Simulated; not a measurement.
# Si: Pb on a Si site

These are results of DFT PBEsol, scalar-relativistic, plane waves, PAW, not measurements. Run with 420 eV cutoff, 3×3×3 k-mesh, Gaussian smearing of 0.02 eV, collinear spin in charge +1, -1 alone.

Host crystal, relaxed:

```xyz
2
Lattice="0.0000 2.7169 2.7169 2.7169 0.0000 2.7169 2.7169 2.7169 0.0000" Properties=species:S:1:pos:R:3 pbc="T T T"
Si    1.3585    1.3585    1.3585
Si    0.0000    0.0000    0.0000
```

Supercell of 32 atoms, rows in host cell vectors: 1 -3 1; -3 1 1; 1 1 -3. Atoms relax at the host's cell from a start displaced at random by 0.05 Å near the defect, so other minima may exist. The cell is small, so energies carry finite-size errors of tenths of an eV. The host's Kohn–Sham gap is 0.46 eV. Atoms are taken from and returned to the elements' standard states. Charged cells are corrected for image charges with the computed static dielectric tensor (mean 13.3) and aligned with the host's potential at far atoms (alignment terms reach 0.47 eV; the program doubts the alignment in some charges, where it is up to 0.47 eV). No band-filling term is added, and the Fermi level counts from the host's valence band top.

Spin-orbit coupling is left out, which matters for the bands and energies of heavy elements. Starting moments were lost in some runs.

Defect: Pb on a Si site at (0.250, 0.250, 0.250) of the host cell.

**Question.** What is the formation energy of the neutral defect?

**Answer.** 1.41 eV.

**Question.** Does the neutral defect carry a moment, and how do its surroundings relax?

**Answer.** The neutral run had no spin polarisation, so a moment wasn't tested. The nearest neighbours before are 4 Si at 2.35 Å; after relaxation the atoms near the site are 4 Si at 2.57 Å; the largest move is 0.21 Å.

**Question.** Charges +1, 0, -1 were computed. Which is stable where in the gap?

**Answer.** Among the charges computed the stable one is 0 at the valence band top and stays so across the gap. In charge +1, -1 the extra carrier would gain by moving to a band edge of the host, so it isn't bound in the gap. In charge +1, -1 the cell has partly filled bands: a level of the defect may be part filled, the carrier may sit in the host's bands, or levels may cross between the k points, so transitions that involve it are doubtful. Without the alignment that the program doubts, the level (+1/0) would lie at 0.17 eV, inside the gap, so these runs don't decide whether the defect changes charge there. Levels between neighbouring charges: (+1/0) -0.15 eV, (0/-1) 0.66 eV.

Time and hardware: 6 of the runs behind this took 0.85 s to 5.3 min of wall time each (median 67 s), on 1 to 4 threads of Arm Neoverse V2 (where recorded). Of these: PBEsol single point, 5.3 s on 4 threads; PBEsol relaxation (3 runs), 2.2 to 5.3 min each on 4 threads. Launch command of the longest: `dft run input.yaml --threads 4 --pin off --max-ram 10240MiB --backend cpu --events-out ev --progress --plain --runs-dir out`. The times give a sense of scale, and aren't a controlled comparison. Some machines were shared, and the program was a development build.
